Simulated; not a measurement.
# A series in temperature on ZnSe

All results are calculated. Harmonic phonon free energy (zero-point part included), entropy and heat capacity at constant volume from interpolated force constants; periodic cell, basis, potentials, k mesh and filling as listed.

Structure of every row (space group F-43m, No. 216):
```
ZnSe
1.0
      0.0000     2.8338     2.8338
      2.8338     0.0000     2.8338
      2.8338     2.8338     0.0000
Zn Se
1 1
Direct
  0.00000 0.00000 0.00000
  0.25000 0.25000 0.25000
```

Settings of every row: functional PBEsol; dispersion none; potentials PAW; wave cutoff 630 eV; density cutoff 2520 eV; k mesh 6x6x6; k shift 0x0x0; occupations fixed; smearing width 0 eV; spin none; SCF threshold exponent -7; phonon method finite displacements; phonon supercell 2x2x2; dipole term of polar modes included.

Limits: volume not checked for rest.

| row | temperature (K) | phonon heat capacity (k_B/atom) | phonon entropy (k_B/atom) | phonon free energy (meV/atom) |
| --- | --- | --- | --- | --- |
| 1 | 100 | 2.025 | 1.655 | 22.16 |
| 2 | 300 | 2.853 | 4.448 | -33.53 |
| 3 | 500 | ? | ? | ? |
| 4 | 700 | 2.972 | 6.929 | -235.29 |
| 5 | 900 | 2.983 | 7.677 | -361.42 |

Question: what phonon heat capacity and phonon entropy should row 3 give?

Worked fit of phonon heat capacity. At high temperature a harmonic heat capacity falls short of its limit by a term in 1/T², so take t = (100 K / T)². The shown rows have t = 1, 0.11111, 0.02041, 0.01235. Least squares give phonon heat capacity = 2.9997 − 1.3639 × t + 0.3892 × t² k_B/atom; a straight line predicts inner rows, each left out in turn, worse (root mean square 0.025 against 0.00083 k_B/atom). All shown rows lie on it to the printed digit. The constant, 2.9997 k_B/atom, is to be held against the harmonic limit of 3 k_B an atom. The withheld row has t = 0.04, so the fit gives 2.9997 − 1.3639 × (0.04) + 0.3892 × (0.04)² = 2.946 k_B/atom.

The calculation gave 2.946 k_B/atom. The fit meets it to the printed digit.

Worked fit of phonon entropy. Entropy rises as the heat capacity times the change of ln T, so take t = ln(T / 300 K). The shown rows have t = -1.0986, 0, 0.8473, 1.0986. Least squares give phonon entropy = 4.4552 + 2.74699 × t + 0.17904 × t² k_B/atom; a straight line predicts inner rows, each left out in turn, worse (root mean square 0.14 against 0.055 k_B/atom). The rows lie off it by 0.002, -0.007, 0.018, -0.012 (root mean square 0.011 k_B/atom). The slope at t = 0, 2.75 k_B/atom, estimates the heat capacity at 300 K. The withheld row has t = 0.5108, so the fit gives 4.4552 + 2.74699 × (0.5108) + 0.17904 × (0.5108)² = 5.905 k_B/atom.

The calculation gave 5.933 k_B/atom. The fit lies 0.028 k_B/atom (0.46 % of the column's range) below it; its largest miss of a shown row is 0.018 k_B/atom.

The other values of row 3: phonon free energy -124 meV/atom.

Timing: the run behind this (2 atoms in its input) took 2.4 min (wall time) on one thread of Intel Xeon 6975P-C (Granite Rapids). The host was shared, so the time is rough. The program was a development build.
